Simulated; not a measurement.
KYS2: reading a single point

```yaml
crystal:
  lattice:
    - [4.01939, 0.00000, 0.00000]
    - [-2.00969, 3.48089, 0.00000]
    - [0.00000, -2.32059, 7.29065]
  atoms:
    - { symbol: Y, position: [0.50000, 0.00000, 0.50000] }
    - { symbol: K, position: [0.00000, 0.00000, 0.00000] }
    - { symbol: S, position: [0.23444, 0.46888, 0.70332] }
    - { symbol: S, position: [0.76556, 0.53112, 0.29668] }
```

Level: PBE, no spin polarisation; 420 eV; 8×8×8 Γ-centred mesh; fermi-dirac occupations (width 0.1 eV); the program, fixed geometry.

Q: Are the atoms at rest?

A: Nearly at rest: the largest force is 0.037 eV/Å.

Q: Is there a gap, and of what kind?

A: The gap is 2.31 eV, indirect (the least direct gap found is 3.00 eV). A semilocal functional usually gives too small a gap.

Q: What does the stress say?

A: The pressure is 1.3 GPa (compression positive), so with the atoms held at these fractions the cell would first expand.

Q: How is the charge shared?

A: Bader charges in e: K +0.79, Y +1.96, S -1.37. In the mean Y gives up most and S takes most.

Origin: a database entry at a rescaled volume.

Cost: the run behind this (4 atoms in its input) needed 33 s of wall time on one thread (processor not recorded). The program was a development build.
